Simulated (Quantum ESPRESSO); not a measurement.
# InP (P6_3mc) in Quantum ESPRESSO: band structure with r2SCAN

Aim: the band structure of InP with r2SCAN.

Program: Quantum ESPRESSO 7.5. These are calculated values, not measurements. Logs are shortened: lines on timing, memory, paths and dates and some standing lists are left out, and cuts for length are marked.

## 1. The structure

The structure is hexagonal, space group P6_3mc (No. 186). Conventional cell: a = 4.168 Å, b = 4.168 Å, c = 6.840 Å, α = 90.00°, β = 90.00°, γ = 120.00°. In (site symmetry 3m) is surrounded by 4 P at 2.55 to 2.56 Å. P (site symmetry 3m) is surrounded by 4 In at 2.55 to 2.56 Å.

Measurements of this composition are mostly on another form, of space group No. 216.

## 2. Band structure, r2SCAN

The input, pw.in:

```
&CONTROL
  calculation = 'scf'
  prefix = 'pwscf'
  outdir = './tmp'
  pseudo_dir = './pseudo'
  tprnfor = .true.
  tstress = .true.
  disk_io = 'low'
/
&SYSTEM
  ibrav = 0
  celldm(1) = 8
  nat = 4
  ntyp = 2
  ecutwfc = 70
  nbnd = 26
  input_dft = 'r2scan'
  occupations = 'smearing'
  smearing = 'fd'
  degauss = 0.00367493
  nosym = .true.
/
&ELECTRONS
  conv_thr = 1d-08
  electron_maxstep = 120
  mixing_beta = 0.5
/
ATOMIC_SPECIES
In   114.8180 In_ONCV_PBE-1.2.upf
P     30.9738 P_ONCV_PBE-1.2.upf
CELL_PARAMETERS alat
  0.9845734489840   0.0000000000000   0.0000000000000
 -0.4922867244802   0.8526656187018   0.0000000000000
  0.0000000000000   0.0000000000000   1.6157134909325
ATOMIC_POSITIONS crystal
In     0.3333333333    0.6666666667    0.0001962500
In     0.6666666667    0.3333333333    0.5001962500
P      0.3333333333    0.6666666667    0.3748047500
P      0.6666666667    0.3333333333    0.8748047500
K_POINTS automatic
7 7 4 0 0 0
```

The input, bands.in:

```
&CONTROL
  calculation = 'bands'
  prefix = 'pwscf'
  outdir = './tmp'
  pseudo_dir = './pseudo'
  disk_io = 'low'
  verbosity = 'high'
/
&SYSTEM
  ibrav = 0
  celldm(1) = 8
  nat = 4
  ntyp = 2
  ecutwfc = 70
  nbnd = 26
  input_dft = 'r2scan'
  occupations = 'smearing'
  smearing = 'fd'
  degauss = 0.00367493
  nosym = .true.
/
&ELECTRONS
  conv_thr = 1d-08
  electron_maxstep = 120
  mixing_beta = 0.5
  diago_full_acc = .true.
  startingwfc = 'random'
/
ATOMIC_SPECIES
In   114.8180 In_ONCV_PBE-1.2.upf
P     30.9738 P_ONCV_PBE-1.2.upf
CELL_PARAMETERS alat
  0.9845734489840   0.0000000000000   0.0000000000000
 -0.4922867244802   0.8526656187018   0.0000000000000
  0.0000000000000   0.0000000000000   1.6157134909325
ATOMIC_POSITIONS crystal
In     0.3333333333    0.6666666667    0.0001962500
In     0.6666666667    0.3333333333    0.5001962500
P      0.3333333333    0.6666666667    0.3748047500
P      0.6666666667    0.3333333333    0.8748047500
K_POINTS crystal
60
 0.0000000000  0.0000000000  0.0000000000 1
 0.0625000000  0.0000000000  0.0000000000 1
 0.1250000000  0.0000000000  0.0000000000 1
 0.1875000000  0.0000000000  0.0000000000 1
 0.2500000000  0.0000000000  0.0000000000 1
 0.3125000000  0.0000000000  0.0000000000 1
 0.3750000000  0.0000000000  0.0000000000 1
 0.4375000000  0.0000000000  0.0000000000 1
 0.5000000000  0.0000000000  0.0000000000 1
 0.4583333333  0.0833333333  0.0000000000 1
 0.4166666667  0.1666666667  0.0000000000 1
 0.3750000000  0.2500000000  0.0000000000 1
 0.3333333333  0.3333333333  0.0000000000 1
 0.2962962963  0.2962962963  0.0000000000 1
 0.2592592593  0.2592592593  0.0000000000 1
 0.2222222222  0.2222222222  0.0000000000 1
 0.1851851852  0.1851851852  0.0000000000 1
 0.1481481481  0.1481481481  0.0000000000 1
 0.1111111111  0.1111111111  0.0000000000 1
 0.0740740741  0.0740740741  0.0000000000 1
 0.0370370370  0.0370370370  0.0000000000 1
 0.0000000000  0.0000000000  0.0000000000 1
 0.0000000000  0.0000000000  0.1250000000 1
 0.0000000000  0.0000000000  0.2500000000 1
 0.0000000000  0.0000000000  0.3750000000 1
 0.0000000000  0.0000000000  0.5000000000 1
 0.0625000000  0.0000000000  0.5000000000 1
 0.1250000000  0.0000000000  0.5000000000 1
 0.1875000000  0.0000000000  0.5000000000 1
 0.2500000000  0.0000000000  0.5000000000 1
 0.3125000000  0.0000000000  0.5000000000 1
 0.3750000000  0.0000000000  0.5000000000 1
 0.4375000000  0.0000000000  0.5000000000 1
 0.5000000000  0.0000000000  0.5000000000 1
 0.4666666667  0.0666666667  0.5000000000 1
 0.4333333333  0.1333333333  0.5000000000 1
 0.4000000000  0.2000000000  0.5000000000 1
 0.3666666667  0.2666666667  0.5000000000 1
 0.3333333333  0.3333333333  0.5000000000 1
 0.3000000000  0.3000000000  0.5000000000 1
 0.2666666667  0.2666666667  0.5000000000 1
 0.2333333333  0.2333333333  0.5000000000 1
 0.2000000000  0.2000000000  0.5000000000 1
 0.1666666667  0.1666666667  0.5000000000 1
 0.1333333333  0.1333333333  0.5000000000 1
 0.1000000000  0.1000000000  0.5000000000 1
 0.0666666667  0.0666666667  0.5000000000 1
 0.0333333333  0.0333333333  0.5000000000 1
 0.0000000000  0.0000000000  0.5000000000 1
 0.5000000000  0.0000000000  0.5000000000 1
 0.5000000000  0.0000000000  0.3750000000 1
 0.5000000000  0.0000000000  0.2500000000 1
 0.5000000000  0.0000000000  0.1250000000 1
 0.5000000000  0.0000000000  0.0000000000 1
 0.3333333333  0.3333333333  0.0000000000 1
 0.3333333333  0.3333333333  0.1000000000 1
 0.3333333333  0.3333333333  0.2000000000 1
 0.3333333333  0.3333333333  0.3000000000 1
 0.3333333333  0.3333333333  0.4000000000 1
 0.3333333333  0.3333333333  0.5000000000 1
```

Potentials or basis: SG15 PBE 1.2.

Launch:

```sh
> OMP_NUM_THREADS=1 mpirun -n 2 pw.x -nk 2 -in pw.in > pw.out
> OMP_NUM_THREADS=1 mpirun -n 2 pw.x -nk 2 -in bands.in > bands.out
```

pw.out:

```text
This program is part of the open-source Quantum ESPRESSO suite
     for quantum simulation of materials; please cite
         "P. Giannozzi et al., J. Phys.:Condens. Matter 21 395502 (2009);
         "P. Giannozzi et al., J. Phys.:Condens. Matter 29 465901 (2017);
         "P. Giannozzi et al., J. Chem. Phys. 152 154105 (2020);
     in publications or presentations arising from this work. More details at

     IMPORTANT: XC functional enforced from input :
     Exchange-correlation= R2SCAN
                           (   0   0   0   0   0 497 498)
     Any further DFT definition will be discarded
     Please, verify this is what you really want

     K-points division:     npool     =       2
     Subspace diagonalization in iterative solution of the eigenvalue problem:
     a serial algorithm will be used

     G-vector sticks info
     --------------------
     sticks:   dense  smooth     PW     G-vecs:    dense   smooth      PW
     Sum        1189    1189    361                54837    54837    8809

     Using Slab Decomposition

     bravais-lattice index     =            0
     lattice parameter (alat)  =       8.0000  a.u.
     unit-cell volume          =     694.4823 (a.u.)^3
     number of atoms/cell      =            4
     number of atomic types    =            2
     number of electrons       =        36.00
     number of Kohn-Sham states=           26
     kinetic-energy cutoff     =      70.0000  Ry
     charge density cutoff     =     280.0000  Ry
     scf convergence threshold =      1.0E-08
     mixing beta               =       0.5000
     number of iterations used =            8  plain     mixing
     Exchange-correlation= R2SCAN
                           (   0   0   0   0   0 497 498)

     celldm(1)=   8.000000  celldm(2)=   0.000000  celldm(3)=   0.000000
     celldm(4)=   0.000000  celldm(5)=   0.000000  celldm(6)=   0.000000

     crystal axes: (cart. coord. in units of alat)
               a(1) = (   0.984573   0.000000   0.000000 )
               a(2) = (  -0.492287   0.852666   0.000000 )
               a(3) = (   0.000000   0.000000   1.615713 )

     reciprocal axes: (cart. coord. in units 2 pi/alat)
               b(1) = (  1.015668  0.586396 -0.000000 )
               b(2) = (  0.000000  1.172793  0.000000 )
               b(3) = (  0.000000 -0.000000  0.618922 )

     PseudoPot. # 1 for In read from file:
     In_ONCV_PBE-1.2.upf
     Pseudo is Norm-conserving, Zval = 13.0
     Generated using ONCVPSP code by D. R. Hamann
     Using radial grid of  602 points,  6 beta functions with:
                l(1) =   0
                l(2) =   0
                l(3) =   1
                l(4) =   1
                l(5) =   2
                l(6) =   2

     PseudoPot. # 2 for P  read from file:
     P_ONCV_PBE-1.2.upf
     Pseudo is Norm-conserving, Zval =  5.0
     Generated using ONCVPSP code by D. R. Hamann
     Using radial grid of  602 points,  4 beta functions with:
                l(1) =   0
                l(2) =   0
                l(3) =   1
                l(4) =   1

     atomic species   valence    mass     pseudopotential
     In               13.00   114.81800     In( 1.00)
     P                 5.00    30.97380     P ( 1.00)

     No symmetry found

   Cartesian axes

     site n.     atom                  positions (alat units)
         1        In     tau(   1) = (  -0.0000000   0.5684437   0.0003171  )
         2        In     tau(   2) = (   0.4922867   0.2842219   0.8081738  )
         3        P      tau(   3) = (  -0.0000000   0.5684437   0.6055771  )
         4        P      tau(   4) = (   0.4922867   0.2842219   1.4134338  )

     number of k points=    99  Fermi-Dirac smearing, width (Ry)=  0.0037
                       cart. coord. in units 2pi/alat
        k(    1) = (   0.0000000   0.0000000   0.0000000), wk =   0.0102041
        k(    2) = (   0.0000000   0.0000000   0.1547304), wk =   0.0204082
        k(    3) = (   0.0000000   0.0000000  -0.3094608), wk =   0.0102041
        k(    4) = (   0.0000000   0.1675418   0.0000000), wk =   0.0204082
        k(    5) = (   0.0000000   0.1675418   0.1547304), wk =   0.0204082
        k(    6) = (   0.0000000   0.1675418  -0.3094608), wk =   0.0204082
[... 91 lines left out ...]
        k(   98) = (   0.4352864   0.0837709  -0.3094608), wk =   0.0204082
        k(   99) = (   0.4352864   0.0837709  -0.1547304), wk =   0.0204082

     Dense  grid:    54837 G-vectors     FFT dimensions: (  45,  45,  72)

     WARNING: libxc functional with ID  497 depends
      on external parameters: check the user_guide of
      QE if you need to modify them or to check their
      default values.

     WARNING: libxc functional with ID  498 depends
      on external parameters: check the user_guide of
      QE if you need to modify them or to check their
      default values.

     Initial potential from superposition of free atoms

     starting charge      35.7460, renormalised to      36.0000
     Starting wfcs are random

     Self-consistent Calculation

     iteration #  1     ecut=    70.00 Ry     beta= 0.50
     Davidson diagonalization with overlap
     ethr =  1.00E-02,  avg # of iterations = 10.7

     total energy              =    -233.76135950 Ry
     estimated scf accuracy    <      36.60539794 Ry

     iteration #  2     ecut=    70.00 Ry     beta= 0.50
     Davidson diagonalization with overlap
     ethr =  1.00E-02,  avg # of iterations =  1.0

     total energy              =    -234.03637421 Ry
     estimated scf accuracy    <      12.39825488 Ry

     iteration #  3     ecut=    70.00 Ry     beta= 0.50
     Davidson diagonalization with overlap
     ethr =  1.00E-02,  avg # of iterations =  1.0

     total energy              =    -234.05233211 Ry
     estimated scf accuracy    <       0.29225562 Ry

     iteration #  4     ecut=    70.00 Ry     beta= 0.50
     Davidson diagonalization with overlap
     ethr =  8.12E-04,  avg # of iterations =  1.0

     total energy              =    -234.05481966 Ry
     estimated scf accuracy    <       0.00080912 Ry

     iteration #  5     ecut=    70.00 Ry     beta= 0.50
     Davidson diagonalization with overlap
     ethr =  2.25E-06,  avg # of iterations =  8.7
[... 15 lines left out ...]
     total energy              =    -234.05514461 Ry
     estimated scf accuracy    <       0.00000027 Ry

     iteration #  8     ecut=    70.00 Ry     beta= 0.50
     Davidson diagonalization with overlap
     ethr =  7.56E-10,  avg # of iterations =  3.9

     total energy              =    -234.05514475 Ry
     estimated scf accuracy    <       0.00000049 Ry

     iteration #  9     ecut=    70.00 Ry     beta= 0.50
     Davidson diagonalization with overlap
     ethr =  7.56E-10,  avg # of iterations =  1.0

     total energy              =    -234.05514476 Ry
     estimated scf accuracy    <       0.00000011 Ry

     iteration # 10     ecut=    70.00 Ry     beta= 0.50
     Davidson diagonalization with overlap
     ethr =  3.05E-10,  avg # of iterations =  1.0

     End of self-consistent calculation

          k = 0.0000 0.0000 0.0000 (  6827 PWs)   bands (ev):

    -7.1191  -6.9452  -6.9401  -6.9401  -6.9131  -6.9131  -6.7882  -6.7882
    -6.7522  -6.7522  -4.9107  -3.1096   1.1679   6.0720   6.0720   7.0411
     7.1525   7.1525   7.8462   8.4300  11.3074  11.3074  11.6117  12.9152
    12.9152  15.2670

          k = 0.0000 0.0000 0.1547 (  6916 PWs)   bands (ev):

    -7.0963  -6.9742  -6.9370  -6.9370  -6.9179  -6.9179  -6.7822  -6.7822
    -6.7568  -6.7568  -4.7203  -3.5008   1.8784   5.4303   6.2053   6.2053
     6.9618   6.9618   8.5930   8.9849  11.4871  11.4871  11.5206  12.5804
    12.5804  14.3599

          k = 0.0000 0.0000-0.3095 (  6874 PWs)   bands (ev):

    -7.0382  -7.0382  -6.9282  -6.9282  -6.9282  -6.9282  -6.7688  -6.7688
    -6.7688  -6.7688  -4.1948  -4.1948   3.4934   3.4934   6.5561   6.5561
     6.5561   6.5561   9.0074   9.0074  11.9670  11.9670  11.9670  11.9670
    12.6559  12.6559

          k = 0.0000 0.1675 0.0000 (  6866 PWs)   bands (ev):

    -7.1323  -6.9800  -6.9345  -6.9294  -6.8992  -6.8991  -6.7929  -6.7869
    -6.7598  -6.7492  -4.6870  -2.9572   1.2598   4.8700   5.5614   5.7400
     6.8068   6.9281   9.0214   9.3925  11.0790  11.6860  11.9212  12.8747
    13.5554  14.2229

          k = 0.0000 0.1675 0.1547 (  6896 PWs)   bands (ev):
[... 643 lines left out ...]
          k = 0.4353 0.0838 0.1547 (  6871 PWs)   bands (ev):

    -7.1594  -7.1093  -6.8997  -6.8939  -6.8649  -6.8602  -6.7959  -6.7842
    -6.7648  -6.7482  -3.4363  -2.6181   1.3421   2.3844   4.0678   4.5183
     5.4207   5.8630   9.6112  10.4452  11.3698  11.8192  12.5572  13.3748
    14.3194  14.8648

          k = 0.4353 0.0838-0.3095 (  6850 PWs)   bands (ev):

    -7.1335  -7.1335  -6.8864  -6.8864  -6.8741  -6.8741  -6.7869  -6.7869
    -6.7585  -6.7585  -3.0693  -3.0693   1.7629   1.7629   4.8170   4.8170
     5.3624   5.3624   9.8360   9.8360  11.4443  11.4443  13.1501  13.1501
    14.0487  14.0487

          k = 0.4353 0.0838-0.1547 (  6871 PWs)   bands (ev):

    -7.1594  -7.1093  -6.8997  -6.8939  -6.8649  -6.8602  -6.7959  -6.7842
    -6.7648  -6.7482  -3.4363  -2.6181   1.3421   2.3844   4.0678   4.5183
     5.4207   5.8630   9.6112  10.4452  11.3698  11.8192  12.5572  13.3748
    14.3194  14.8648

     the Fermi energy is     7.5199 ev

!    total energy              =    -234.05514476 Ry
     estimated scf accuracy    <          3.4E-09 Ry
     smearing contrib. (-TS)   =      -0.00000089 Ry
     internal energy E=F+TS    =    -234.05514387 Ry

     The total energy is F=E-TS. E is the sum of the following terms:
     one-electron contribution =     -84.08301613 Ry
     hartree contribution      =      61.10047452 Ry
     xc contribution           =     -33.12569906 Ry
     ewald contribution        =    -177.94690321 Ry

     convergence has been achieved in  10 iterations

     Forces acting on atoms (cartesian axes, Ry/au):

     atom    1 type  1   force =    -0.00000028    0.00000015   -0.00016579
     atom    2 type  1   force =    -0.00000006   -0.00000046   -0.00014140
     atom    3 type  2   force =     0.00000018    0.00000013    0.00015128
     atom    4 type  2   force =     0.00000016    0.00000018    0.00015591

     Total force =     0.000308     Total SCF correction =     0.000020

     Computing stress (Cartesian axis) and pressure

          total   stress  (Ry/bohr**3)                   (kbar)     P=      -12.86
  -0.00009188   0.00000000  -0.00000000          -13.52        0.00       -0.00
   0.00000000  -0.00009188   0.00000000            0.00      -13.52        0.00
  -0.00000000   0.00000000  -0.00007840           -0.00        0.00      -11.53

=------------------------------------------------------------------------------=
   JOB DONE.
=------------------------------------------------------------------------------=
```

Run time: 13 min. Hardware: 2 MPI ranks of Arm Neoverse V2, shared host; peak memory 0.54 GiB.

Results:

```yaml
Free_energy: -3184.4825 eV
Pressure: -1.3 GPa
Largest_force: 0.004 eV/Å
Band_gap_on_the_k_mesh: 0.69 eV, direct
Band_gap_along_the_path: 0.69 eV, direct
```

Forces in eV/Å, atoms in the order of the input:
```
In   0.000  0.000 -0.004
In   0.000  0.000 -0.004
P    0.000  0.000  0.004
P    0.000  0.000  0.004
```

Levels at the corners of the path, in eV from the valence-band top:
```
point  band 14  band 15  band 16  band 17  band 18  band 19  band 20  band 21  band 22  band 23
    Γ    -1.08    -1.08    -0.11     0.00     0.00     0.69     1.28     4.15     4.15     4.46
    M    -5.15    -3.58    -2.42    -1.99    -1.06     2.02     2.65     3.97     5.09     5.87
    K    -5.56    -3.98    -2.62    -2.62    -2.38     2.88     4.39     4.39     6.73     6.73
    Γ    -1.08    -1.08    -0.11     0.00     0.00     0.69     1.28     4.15     4.15     4.46
    A    -3.66    -0.60    -0.60    -0.60    -0.60     1.85     1.85     4.81     4.81     4.81
    L    -5.97    -1.89    -1.89    -1.83    -1.83     1.89     1.89     3.59     3.59     6.98
    H    -5.97    -3.31    -3.31    -1.54    -1.54     2.69     2.69     5.01     5.01     5.89
    A    -3.66    -0.60    -0.60    -0.60    -0.60     1.85     1.85     4.81     4.81     4.81
    L    -5.97    -1.89    -1.89    -1.83    -1.83     1.89     1.89     3.59     3.59     6.98
    M    -5.15    -3.58    -2.42    -1.99    -1.06     2.02     2.65     3.97     5.09     5.87
    K    -5.56    -3.98    -2.62    -2.62    -2.38     2.88     4.39     4.39     6.73     6.73
    H    -5.97    -3.31    -3.31    -1.54    -1.54     2.69     2.69     5.01     5.01     5.89
```

Caveat: the potentials were made for another functional, which shifts forces and pressure; spin-orbit coupling is left out, which moves the levels of the heavy elements. r2SCAN opens gaps a little over a GGA but as a rule still falls short of measured ones.
